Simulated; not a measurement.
**TaRu: equation of state**

How stiff is TaRu, and at what volume does the pressure vanish? The cell is scaled evenly, atoms carried along, and solved with PAW.

Program: an electronic-structure code. Level of theory: DFT r²SCAN, scalar-relativistic. These are calculated values, not measurements.

## Step 1: Starting point

The structure is tetragonal, space group P4/mmm (No. 123). Conventional cell: a = 3.041 Å, b = 3.041 Å, c = 3.410 Å, α = 90.00°, β = 90.00°, γ = 90.00°. Ta (site symmetry 4/mmm) is surrounded by 8 Ru at 2.74 Å and 4 Ta at 3.04 Å. Around Ru (site symmetry 4/mmm) lie 8 Ta at 2.74 Å and 4 Ru at 3.04 Å.

As a file:

```
Ta Ru
1.0
     3.04096    0.00000    0.00000
     0.00000    3.04096    0.00000
     0.00000    0.00000    3.40983
Ta Ru
1 1
Cartesian
  1.5205 1.5205 1.7049
  0.0000 0.0000 0.0000
```

The cell is one relaxed in the Materials Project, used as it stands.

Atoms are numbered in the order of the input: Ta1, Ru2.

## Step 2: Volume × 0.9405, PAW

Input file input.yaml:

```yaml
crystal:
  lattice:
    - [2.9794126016, 0.0, 0.0]
    - [0.0, 2.9794126016, 0.0]
    - [0.0, 0.0, 3.3408190251]
  atoms:
    - { symbol: Ta, position: [0.5, 0.5, 0.5] }
    - { symbol: Ru, position: [0.0, 0.0, 0.0] }
kpoints:
  mp_grid: { grid: [11, 11, 10] }
scf:
  occupations: { method: fermi_dirac, width: 0.05 }
hamiltonian:
  xc: r2scan
  pseudopotentials: { kind: paw }
output:
  forces: true
  stress: true
  eigenvalues: true
  efg: { contact_densities: true }
```

Started as:

```sh
dft run input.yaml --threads 1 --pin off --max-ram 2048MiB --backend cpu --events-out ev --progress --plain --runs-dir out
```

## Step 3: Volume × 0.97, PAW

input.yaml: that of step 2 with these lines changed.

```diff
@@ -2,5 +2,5 @@
   lattice:
-    - [2.9794126016, 0.0, 0.0]
-    - [0.0, 2.9794126016, 0.0]
-    - [0.0, 0.0, 3.3408190251]
+    - [3.0102435078, 0.0, 0.0]
+    - [0.0, 3.0102435078, 0.0]
+    - [0.0, 0.0, 3.3753897583]
   atoms:
```

## Step 4: Volume × 1.03, PAW

input.yaml: that of step 3 with these lines changed.

```diff
@@ -2,5 +2,5 @@
   lattice:
-    - [3.0102435078, 0.0, 0.0]
-    - [0.0, 3.0102435078, 0.0]
-    - [0.0, 0.0, 3.3753897583]
+    - [3.0710728968, 0.0, 0.0]
+    - [0.0, 3.0710728968, 0.0]
+    - [0.0, 0.0, 3.4435978272]
   atoms:
```

## Step 5: Volume × 1.06, PAW

input.yaml: that of step 4 with these lines changed.

```diff
@@ -2,5 +2,5 @@
   lattice:
-    - [3.0710728968, 0.0, 0.0]
-    - [0.0, 3.0710728968, 0.0]
-    - [0.0, 0.0, 3.4435978272]
+    - [3.1006042555, 0.0, 0.0]
+    - [0.0, 3.1006042555, 0.0]
+    - [0.0, 0.0, 3.4767113762]
   atoms:
```

(Steps that only read results are left out.)

Q: Predict the outcome of this session. Wanted: equilibrium volume; bulk modulus.

As calculated:

```
                     quantity           value
     equilibrium volume (PAW)  15.739 Å³/atom
           bulk modulus (PAW)         269 GPa
its pressure derivative (PAW)             4.1
```

In words: By PAW, the pressure vanishes at 15.74 Å³/atom (-0.2 % from the starting cell) and the bulk modulus there is 269 GPa (Birch-Murnaghan, third order). Shape and positions are held, so a fully relaxed modulus can be lower. No thermal or zero-point expansion is included. Spin-orbit coupling is left out, though the cell holds Ta.

Timing: 5 timed runs behind this (inputs of 2 atoms) needed 8.2 to 27 s of wall time each (median 9.3 s), on one thread (processor not recorded). The program was a development build.
